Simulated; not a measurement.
# Relaxation of MgCl$_{2}$

The calculation used an electronic-structure code, DFT PBEsol, scalar-relativistic, plane waves, PAW. Settings: 420 eV cutoff, 9×9×2 k-mesh, Gaussian smearing of 0.02 eV, no spin polarisation.

What was changed: uniaxial strain along c, with a, b and atoms relaxed: +2.0 %.

Input:

```yaml
crystal:
  lattice:
    - [3.6027147111, 0.0, 0.0]
    - [-1.8013573556, 3.1200424624, 0.0]
    - [0.0, 0.0, 19.3062166145]
  atoms:
    - { symbol: Mg, position: [0.0, 0.0, 0.0] }
    - { symbol: Mg, position: [0.6666666667, 0.3333333333, 0.3333333333] }
    - { symbol: Mg, position: [0.3333333333, 0.6666666667, 0.6666666667] }
    - { symbol: Cl, position: [0.3333333323, 0.6666666677, 0.9283111137] }
    - { symbol: Cl, position: [1.0e-09, -1.0e-09, 0.7383555529] }
    - { symbol: Cl, position: [-1.0e-09, 1.0e-09, 0.2616444471] }
    - { symbol: Cl, position: [0.6666666677, 0.3333333323, 0.0716888863] }
    - { symbol: Cl, position: [0.6666666656, 0.3333333344, 0.5949777804] }
    - { symbol: Cl, position: [0.3333333344, 0.6666666656, 0.4050222196] }
basis:
  ecutwfc: 420
kpoints:
  mp_grid: { grid: [9, 9, 2] }
hamiltonian:
  xc: pbesol
scf:
  occupations: { method: gaussian, width: 0.02 }
output:
  forces: true
  stress: true
  eigenvalues: true
relax:
  adjacent_minimum: "off"
  f_tol: 0.008
  max_steps: 40
  cell: { stress_tol: 0.05, fix: [c, angles] }
```

F is the free energy. Steps run on the plane waves of an earlier cell, but the last one, and at times one on the way, on a freshly chosen basis, so a repeated geometry can differ a little in energy. The held parts of the cell keep their stress, so P needn't end at zero.

Steps:

| step | F − F(1) (eV) | largest force component (eV/Å) | V (Å³/atom) | P (GPa) |
| --- | --- | --- | --- | --- |
| 1 | 0.0000 | 0.047 | 24.113 | 0.05 |
| 2 | -0.0022 | 0.043 | 24.429 | 0.07 |
| 3 | -0.0033 | 0.005 | 24.333 | 0.02 |
| 4 | -0.0033 | 0.005 | 24.333 | 0.02 |

Relaxed structure:

```cif
data_structure
_symmetry_space_group_name_H-M 'P 1'
_symmetry_Int_Tables_number 1
_cell_length_a 3.6192
_cell_length_b 3.6192
_cell_length_c 19.3062
_cell_angle_alpha 90.000
_cell_angle_beta 90.000
_cell_angle_gamma 120.000
_cell_volume 219.00
loop_
_atom_site_label
_atom_site_type_symbol
_atom_site_fract_x
_atom_site_fract_y
_atom_site_fract_z
_atom_site_occupancy
Mg1 Mg 0.00000 0.00000 0.00000 1
Mg2 Mg 0.66667 0.33333 0.33333 1
Mg3 Mg 0.33333 0.66667 0.66667 1
Cl1 Cl 0.33333 0.66667 0.92901 1
Cl2 Cl 0.00000 0.00000 0.73765 1
Cl3 Cl 0.00000 0.00000 0.26235 1
Cl4 Cl 0.66667 0.33333 0.07099 1
Cl5 Cl 0.66667 0.33333 0.59568 1
Cl6 Cl 0.33333 0.66667 0.40432 1
```

Symmetry: R-3m, No. 166, trigonal system. Conventional cell: a = 3.619 Å, b = 3.619 Å, c = 19.306 Å, α = 90.00°, β = 90.00°, γ = 120.00°. Mg (site symmetry -3m) has 6 Cl at 2.50 Å as nearest neighbours. Around Cl (site symmetry 3m) lie 3 Mg at 2.50 Å.

The run converged. The run took of the order of 60 core-seconds.